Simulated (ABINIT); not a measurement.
# B2W: relaxation of cell and atoms with PBEsol

Crystal: B2W.

```
W B
1.0
     3.02000    0.00000    0.00000
    -1.51000    2.61540    0.00000
     0.00000    0.00000    3.05000
W B
1 2
Direct
  0.00000 0.00000 0.00000
  0.66667 0.33333 0.50000
  0.33333 0.66667 0.50000
```

```
Program                     : ABINIT 10.8.3 (patched build)
Task                        : relaxation of cell and atoms
Functional                  : PBEsol
Potentials or basis         : JTH PAW PBE v2.0
Cutoff                      : 435 eV
k mesh                      : 10 × 10 × 9
Occupations                 : fermi-dirac, width 0.05 eV
Spin                        : no spin polarisation
Target pressure             : 20 GPa
Cell freedom (optcell)      : 2
Cutoff smearing ecutsm (Ha) : 0.5
Optimiser (ionmov)          : 2
Force stop (Ha/bohr)        : 5e-05
Fine-grid cutoff            : 870.764 eV
```

```json
{"Relaxed volume": "8.26 Å³/atom", "Relaxed cell": "a = 2.971 Å, b = 2.971 Å, c = 3.240 Å, α = 90.00°, β = 90.00°, γ = 120.00°", "Space group after relaxing (to 0.05 Å)": "P6/mmm (No. 191)", "Energy change on relaxing (the enthalpy is what falls)": "-53.2 meV/atom", "Ionic steps": "9", "Pressure after relaxing": "20.0 GPa", "Band gap on the k mesh": "none (metal or under the smearing width)"}
```

Step by step:
| step | energy change (eV) | largest force (eV/Å) | pressure (GPa) | volume (Å³) |
| --- | --- | --- | --- | --- |
| 1 | 0.0000 | 0.0000 | 31.34 | 24.09 |
| 2 | -0.1432 | 0.0000 | 16.32 | 24.93 |
| 3 | -0.1423 | 0.0000 | 18.28 | 24.82 |
| 4 | -0.1447 | 0.0000 | 20.44 | 24.72 |
| 5 | 0.1708 | 0.0000 | 33.24 | 24.35 |
| 6 | -0.1596 | 0.0000 | 19.90 | 24.77 |
| 7 | -0.1600 | 0.0000 | 19.93 | 24.77 |
| 8 | -0.1596 | 0.0000 | 19.97 | 24.77 |
| 9 | -0.1595 | 0.0000 | 19.99 | 24.77 |

Final structure:
```xyz
3
Lattice="2.9713 0.0000 0.0000 -1.4856 2.5732 0.0000 0.0000 0.0000 3.2396" Properties=species:S:1:pos:R:3 pbc="T T T"
W     0.0000    0.0000    0.0000
B     1.4856    0.8577    1.6198
B     0.0000    1.7155    1.6198
```

Levels at points of the mesh, in eV from the Fermi level:
| k point | band 7 | band 8 | band 9 | band 10 | band 11 | band 12 | band 13 | band 14 |
| --- | --- | --- | --- | --- | --- | --- | --- | --- |
| (0.00, 0.00, 0.00) | -5.39 | -5.39 | -4.40 | 0.49 | 0.49 | 2.69 | 2.69 | 4.17 |
| (0.50, 0.00, 0.00) | -6.78 | -5.98 | -5.11 | -0.64 | 1.21 | 2.21 | 2.96 | 5.38 |

It took 100 s on 1 thread of Intel(R) Xeon(R) 6975P-C (Granite Rapids) (shared host), peak memory 0.12 GiB.

Caveat: the PAW data sets were made with another functional, which shifts forces and pressure a little; the atomic spheres overlap. The run has no spin-orbit coupling, so splittings on W are missing.
